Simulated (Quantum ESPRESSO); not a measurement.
NbB2 and the effect of the strain (εzz = s)

```
Nb B
1.0
     3.08600    0.00000    0.00000
    -1.54300    2.67255    0.00000
     0.00000    0.00000    3.30600
Nb B
1 2
Cartesian
  0.0000 0.0000 0.0000
  1.5430 0.8909 1.6530
  0.0000 1.7817 1.6530
```

Kept alike: task relaxation of the atoms; functional PBEsol; k mesh 10 × 10 × 8; occupations fermi-dirac, width 0.05 eV; no spin polarisation. Program: Quantum ESPRESSO, GBRV 1.5 PBEsol, cutoff 612 eV. The mesh is that of the run's cell of 3 atoms. No spin-orbit coupling.

```csv
s,free energy over the lowest row (meV/atom)
-0.04,20.73
-0.02,4.11
-0.01,0.61
0,0.00
0.01,1.88
0.02,6.02
0.04,20.74
```

The cell shown is the unstrained one; x, y and z are its Cartesian axes. For a metal such a mesh leaves the last digits unconverged.

Problem. What does the strain (εzz = s) change here?

Solution. The free energy is lowest at 0, and 20.74 meV an atom higher at 0.04.

Run times: 7 timed runs behind this (PBEsol relaxation; inputs of 3 atoms) needed 6.9 to 8.3 s of wall time each (median 7.6 s), on 2 MPI ranks of Arm Neoverse V1. Launch command: `OMP_NUM_THREADS=1 mpirun -n 2 pw.x -nk 2 -in pw.in > pw.out`. The hosts were shared, so the times are rough. Quantum ESPRESSO was version 7.5.
